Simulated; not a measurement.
Computed with an electronic-structure code, DFT PBE, scalar-relativistic, plane waves, PAW. All cells share a 420 eV cutoff and Γ-centred k meshes spaced at most 0.3 Å⁻¹ (0.19 for metals, 2π included).

Temperature and zero-point effects are left out. The comparison covers the computed candidates alone. For metals, differences of a few meV/atom aren't resolved. Spin–orbit coupling is left out. No run is spin-polarised.

Q: Which is lower for ZrIr₃, the Li3N or the Cu3Au (L1_2) structure, and by how much?

A: The Cu3Au (L1_2) structure, by 2186 meV/atom. It takes 15.7 Å³/atom against 23.1.

Timing: 5 of the runs behind this (PBE cell relaxation) took 5.2 to 69 s of wall time each (median 32 s), on 1 to 2 threads of various Arm Neoverse and Intel Xeon processors (where recorded). Some shared hosts; development build.
